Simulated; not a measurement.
# CaGe2Pd2 (I4/mmm): reference runs

Aim: a first look at CaGe2Pd2 with PBE, on the cell as given and on a disturbed one, then over a range of volumes.

Everything below comes from runs of the program. Logs are shortened: lines on timing, memory, paths and dates and some standing lists are left out, and cuts for length are marked.

**1. The structure**

It takes space group I4/mmm (No. 139, tetragonal). The conventional cell has a = 4.309 Å, b = 4.309 Å, c = 10.112 Å, α = 90.00°, β = 90.00°, γ = 90.00°. Pd (site symmetry -4m2) is surrounded by 4 Ge at 2.50 Å. Around Ge (site symmetry 4mm) lie 1 Ge at 2.50 Å and 4 Pd at 2.50 Å. Ca (site symmetry 4/mmm) is surrounded by 8 Ge at 3.29 Å and 8 Pd at 3.32 Å.

The cell is a database's computed one.

**2. Single point, PBE**

input.yaml reads:

```yaml
crystal:
  lattice:
    - [-2.1545804327, 2.1545804327, 5.0560525547]
    - [2.1545804327, -2.1545804327, 5.0560525547]
    - [2.1545804327, 2.1545804327, -5.0560525547]
  atoms:
    - { symbol: Pd, position: [0.25, 0.75, 0.5] }
    - { symbol: Pd, position: [0.75, 0.25, 0.5] }
    - { symbol: Ge, position: [0.6237858, 0.6237858, 0.0] }
    - { symbol: Ge, position: [0.3762142, 0.3762142, 0.0] }
    - { symbol: Ca, position: [0.0, 0.0, 0.0] }
hamiltonian:
  xc: pbe
  pseudopotentials: { kind: paw }
kpoints:
  mp_grid: { grid: [9, 9, 9] }
scf:
  occupations: { method: fermi_dirac, width: 0.05 }
output:
  forces: true
  stress: true
  eigenvalues: true
```

Potentials or basis: built-in PAW.

Started as:

```sh
$ dft run input.yaml --threads 2 --pin off --max-ram 5120MiB --backend cpu --events-out ev --progress --plain --runs-dir out
```

What it wrote:

```text
Warning: RAYON_NUM_THREADS=2 ignored (pool sized by the plan → 2); use --threads N
Engine: dft, x86_64-unknown-linux-gnu
Pseudopotentials: kind: paw
Pseudopotential: Pd, paw, valence charge 18, recommended cutoff 420 eV (normal), Pd.paw
Pseudopotential: Ge, paw, valence charge 14, recommended cutoff 420 eV (normal), Ge.paw
Pseudopotential: Ca, paw, valence charge 10, recommended cutoff 420 eV (normal), Ca.paw
Functional definition: PBE
  parameter kappa = 0.804
  parameter beta = 0.06672455060314922
  exchange = pbe_x(kappa = kappa, mu = beta*pi^2/3)
  correlation = pbe_c(beta = beta)
Crystal: 5 atoms, lattice volume = 93.885 Å³
Basis set: ecut = 420 eV, 1825 PW (Γ), exchange–correlation on 80×80×80 points (8 copies of the dense FFT grid, shifted against one another)
Bands: 45, of which v1, the nominal top of the filled ones, is band 37 counted from 1 (36 counted from 0)
Symmetry: 16 space group operations
Space group: I4/mmm (ITA 139), of the structure as read, at distance tolerance 4.5e-5 Å
k-points: 75 of 729
Non-local potential: Pd, projectors of the file, l = 0: 2, l = 1: 2, l = 2: 2, l = 3: 1
Non-local potential: Ge, projectors of the file, l = 0: 2, l = 1: 2, l = 2: 3, l = 3: 1
Non-local potential: Ca, projectors of the file, l = 0: 3, l = 1: 2, l = 2: 2
PAW form: soft (Blöchl's): semilocal exchange-correlation on the pseudo side does not see the compensation charge
PAW one-centre angular grid: Pd, 590 points (default); XC on 64 Gauss nodes
PAW one-centre angular grid: Ge, 590 points (default); XC on 64 Gauss nodes
PAW one-centre angular grid: Ca, 110 points (default); XC on 64 Gauss nodes
Initial density: superposition of atomic densities (neutral atoms: chi_scale 0, normalization atom), corrected by the library's trained network
Initial wavefunctions: pseudopotential atomic-orbital guess
Functional: x = pbe(κ = 0.804, μ = 0.2195149727645171), c = pbe(β = 0.06672455060314922)
SCF iter   1: F=—  HF=-24356.047934 eV  |F-HF|=—  |Δ(HF+E_count)|=         —  Δρ=1.77e-3  dr2=2.89e-3  ethr=1.77e-3  ⟨swp⟩=7.1  Hψ=13715  notcnv=0  defer=12
preconditioner: auto → Kerker (q_TF=auto, 2.622 Å⁻¹)  [metal: Δε(μ)=0.011 eV  Ē_g=16.539 eV  σ=0.050 eV  W_gap=0.06  n_scr=32 (ndim 8)  ℏωp=28.7 eV  f_vac=0.000  D(μ)=3.04/eV (n_scr^D=30)]
SCF iter   2: F=—  HF=-24356.049226 eV  |F-HF|=—  |Δ(HF+E_count)|=   1.29e-3  Δρ=9.64e-4  dr2=1.14e-3  ethr=3.90e-6  ⟨swp⟩=2.2  Hψ=5250  notcnv=0  defer=70
SCF iter   3: F=—  HF=-24356.049271 eV  |F-HF|=—  |Δ(HF+E_count)|=   4.50e-5  Δρ=5.25e-4  dr2=4.72e-4  ethr=1.54e-6  ⟨swp⟩=1.4  Hψ=3278  notcnv=0  defer=70
SCF iter   4: F=—  HF=-24356.049219 eV  |F-HF|=—  |Δ(HF+E_count)|=   5.19e-5  Δρ=1.28e-4  dr2=2.06e-5  ethr=6.38e-7  ⟨swp⟩=2.0  Hψ=4376  notcnv=0  defer=70
SCF iter   5: F=—  HF=-24356.049205 eV  |F-HF|=—  |Δ(HF+E_count)|=   1.42e-5  Δρ=5.60e-5  dr2=5.11e-6  ethr=2.78e-8  ⟨swp⟩=2.0  Hψ=5343  notcnv=0  defer=70
SCF iter   6: F=—  HF=-24356.049203 eV  |F-HF|=—  |Δ(HF+E_count)|=   1.67e-6  Δρ=2.79e-5  dr2=1.95e-6  ethr=6.91e-9  ⟨swp⟩=2.0  Hψ=4503  notcnv=0  defer=70
SCF iter   7: F=—  HF=-24356.049203 eV  |F-HF|=—  |Δ(HF+E_count)|=   2.15e-7  Δρ=1.29e-5  dr2=3.49e-7  ethr=2.63e-9  ⟨swp⟩=2.8  Hψ=5227  notcnv=0  defer=70
SCF iter   8: F=-24356.049203 eV  HF=-24356.049203 eV  |F-HF|=4.21e-8  |Δ(HF+E_count)|=   4.67e-8  Δρ=4.43e-6  dr2=5.17e-8  ethr=1.35e-10  ⟨swp⟩=8.0  Hψ=12994  notcnv=0
SCF 1 converged in 8 iterations: F = -24356.049203 eV  dr2 = 5.17e-8
SCF converged after 8 iterations
Free energy (F): -24356.049203 eV
Harris-Foulkes:  -24356.049203 eV  (|F-HF|=4.21e-8)
Internal energy: -24356.024705 eV  (E = F + TS)
E sigma→0 (E₀):  -24356.036954 eV
Entropy (-TS):   -0.024498 eV (-4.900 meV/atom)
Fermi energy:    13.164485 eV
--- Per-component energies (eV) ---
  E_band       = -793.124406
  E_kinetic    = 1531.999630
  E_local      = -10300.354387  (includes V_loc(G=0)·N_el)
  E_nonlocal   = 1333.751214
  E_hartree    = 4359.483303
  E_xc         = -628.393263
  E_vxc        = -727.343553  (∫ρ·V_xc dr)
  E_paw        = -12399.102082  (= ΣΔE_a)
  E_vpaw       = -1350.158952  (= ΣTr[D̂ρ^β])
  E_aug_tail   = 0.000917  (compensation charges beyond the density's cutoff)
  E_ewald      = -8253.410038
  E_smearing   = -0.024498  (= −TS)
  E_closure    = -0.000000  (closes the sum)
  Σ components = -24356.049203   (vs F -24356.049203, Δ=0.00e0)
--- Forces (eV/Å), atoms counted from 1 ---
  atom   1  Pd     0.00000000     0.00000000     0.00000000
  atom   2  Pd     0.00000000     0.00000000     0.00000000
  atom   3  Ge     0.00000000     0.00000000    -0.08432355
  atom   4  Ge     0.00000000     0.00000000     0.08432355
  atom   5  Ca    -0.00000000     0.00000000     0.00000000
  max |Σ_I F_I| component: 3.47e-18 eV/Å
--- Stress (GPa, compression-positive) ---
        2.568015      -0.000000       0.000000
       -0.000000       2.568015       0.000000
        0.000000      -0.000000       2.650807
  P = ⅓ Tr σ = 2.5956 GPa (25.956 kbar)
--- Band table (eV; the first three rows and the last of 75) ---
  k-point 0: bands = ["-71.6610", "-71.6521", "-37.4457", "-37.4457", "-37.3857", "-37.3794", "-37.3794", "-37.3723", "-27.8275", "-11.3843", "-11.3130", "-11.3130", "-11.2566", "-11.2502", "-11.2443", "-11.2377", "-11.2377", "-11.2297", "-11.1883", "-8.8502", "-8.8502", "-8.8331", "2.2351", "5.0821", "7.5353", "8.5485", "8.5485", "8.7419", "9.9914", "10.1048", "10.1048", "10.5351", "10.8510", "11.2101", "11.7029", "12.5286", "12.5286", "14.2408", "14.9593", "14.9593", "16.2236", "16.8117", "17.5387", "17.7978", "17.9788"]
  k-point 1: bands = ["-71.6604", "-71.6526", "-37.4466", "-37.4372", "-37.3881", "-37.3849", "-37.3787", "-37.3730", "-27.8272", "-11.3843", "-11.3136", "-11.3134", "-11.2564", "-11.2497", "-11.2444", "-11.2383", "-11.2378", "-11.2301", "-11.1880", "-8.8544", "-8.8533", "-8.8326", "2.3782", "5.1156", "7.6801", "8.3758", "8.6529", "8.8904", "9.5505", "10.0519", "10.4744", "10.6590", "10.7184", "11.0440", "11.1392", "12.3852", "12.6887", "13.5512", "14.2443", "15.8478", "16.5874", "17.2994", "17.3836", "17.9597", "18.1663"]
  k-point 2: bands = ["-71.6591", "-71.6539", "-37.4489", "-37.4159", "-37.4101", "-37.3828", "-37.3769", "-37.3749", "-27.8264", "-11.3843", "-11.3154", "-11.3144", "-11.2560", "-11.2486", "-11.2443", "-11.2397", "-11.2382", "-11.2311", "-11.1873", "-8.8643", "-8.8614", "-8.8311", "2.7433", "5.1988", "7.7887", "8.4004", "8.9346", "9.1975", "9.2764", "9.4951", "10.2889", "10.4317", "10.5135", "10.8697", "11.1304", "12.0913", "12.7284", "12.7747", "13.5982", "16.8330", "16.9798", "17.0136", "17.5745", "18.2655", "18.3043"]
  k-point 74: bands = ["-71.6607", "-71.6523", "-37.4438", "-37.4437", "-37.3854", "-37.3815", "-37.3814", "-37.3726", "-27.8271", "-11.3850", "-11.3149", "-11.3145", "-11.2598", "-11.2467", "-11.2398", "-11.2365", "-11.2363", "-11.2343", "-11.1869", "-8.8543", "-8.8491", "-8.8393", "3.1503", "3.7698", "7.7272", "8.6847", "8.7020", "8.8587", "9.4437", "9.7552", "9.7966", "10.2089", "10.7799", "11.3472", "11.5943", "12.4480", "14.3966", "15.0576", "15.7251", "16.4644", "16.6578", "16.6771", "16.8578", "16.9018", "17.8182"]
```

Run time: 3.4 s. Hardware: 2 threads of AMD EPYC 9B45 (Zen 5), shared host; peak memory 0.6 GiB.

Results:

* Free energy: -24356.0492 eV
* Pressure: 2.6 GPa
* Largest force: 0.084 eV/Å
* Band gap on the k mesh: none (metal or under the smearing width)

Forces on the atoms (eV/Å):
```
Pd   0.000  0.000  0.000
Pd   0.000  0.000  0.000
Ge   0.000  0.000 -0.084
Ge   0.000  0.000  0.084
Ca   0.000  0.000  0.000
```

**3. Single point, PBE (atoms moved at random, drawn with an rms of 0.05 Å)**

input.yaml reads:

```yaml
crystal:
  lattice:
    - [-2.1545804327, 2.1545804327, 5.0560525547]
    - [2.1545804327, -2.1545804327, 5.0560525547]
    - [2.1545804327, 2.1545804327, -5.0560525547]
  atoms:
    - { symbol: Pd, position: [0.244698, 0.751804, 0.502648] }
    - { symbol: Pd, position: [0.762111, 0.242887, 0.49875] }
    - { symbol: Ge, position: [0.626929, 0.616145, -0.001589] }
    - { symbol: Ge, position: [0.379837, 0.382095, 0.014195] }
    - { symbol: Ca, position: [-0.001519, -0.004908, -0.005096] }
hamiltonian:
  xc: pbe
  pseudopotentials: { kind: paw }
kpoints:
  mp_grid: { grid: [9, 9, 9] }
scf:
  occupations: { method: fermi_dirac, width: 0.05 }
output:
  forces: true
  stress: true
  eigenvalues: true
  write_density: true
  write_potential: true
  elf: true
  volumetric_format: npy
```

Potentials or basis: built-in PAW.

Started as:

```sh
$ dft run input.yaml --threads 2 --pin off --max-ram 5120MiB --backend cpu --events-out ev --progress --plain --runs-dir out
```

Run time: 31 s. Hardware: 2 threads of AMD EPYC 9B45 (Zen 5), shared host; peak memory 1.3 GiB.

Results (log left out):

```yaml
Free_energy: -24356.0314 eV
Pressure: 2.8 GPa
Largest_force: 0.307 eV/Å
Band_gap_on_the_k_mesh: none (metal or under the smearing width)
```

Forces on the atoms (eV/Å):
```
Pd   0.031  0.225  0.041
Pd   0.135 -0.138 -0.238
Ge  -0.065 -0.209 -0.053
Ge  -0.157  0.052  0.248
Ca   0.055  0.070  0.003
```

Stress tensor (GPa, compression positive):
```
 2.34 -0.07  0.05
-0.07  3.39  0.53
 0.05  0.53  2.64
```

Levels at points of the mesh, in eV from the Fermi level:
```csv
k point,band 34,band 35,band 36,band 37,band 38,band 39,band 40,band 41
"(0.00, 0.00, 0.00)",-1.94,-1.48,-0.65,-0.63,1.07,1.79,1.84,3.06
```

**4. Single point, PBE, 17.65 Å³/atom (volume scaled by 0.94)**

input.yaml reads:

```yaml
crystal:
  lattice:
    - [-2.110597062, 2.110597062, 4.9528388475]
    - [2.110597062, -2.110597062, 4.9528388475]
    - [2.110597062, 2.110597062, -4.9528388475]
  atoms:
    - { symbol: Pd, position: [0.25, 0.75, 0.5] }
    - { symbol: Pd, position: [0.75, 0.25, 0.5] }
    - { symbol: Ge, position: [0.6237858, 0.6237858, 0.0] }
    - { symbol: Ge, position: [0.3762142, 0.3762142, 0.0] }
    - { symbol: Ca, position: [0.0, 0.0, 0.0] }
hamiltonian:
  xc: pbe
  pseudopotentials: { kind: paw }
kpoints:
  mp_grid: { grid: [9, 9, 9] }
scf:
  occupations: { method: fermi_dirac, width: 0.05 }
output:
  forces: true
  stress: true
  eigenvalues: true
  write_density: true
  write_potential: true
  elf: true
  volumetric_format: npy
```

Started as:

```sh
$ dft run input.yaml --threads 2 --pin off --max-ram 5120MiB --backend cpu --events-out ev --progress --plain --runs-dir out
```

Wall time 3.9 s (2 threads of AMD EPYC 9B45 (Zen 5), shared host); peak memory 0.61 GiB.

Results (log left out):

| Quantity | Value |
| --- | --- |
| Free energy | -24355.8304 eV |
| Pressure | 10.3 GPa |
| Largest force | 0.508 eV/Å |
| Band gap on the k mesh | none (metal or under the smearing width) |

(Part 1 of 2 ends here.)
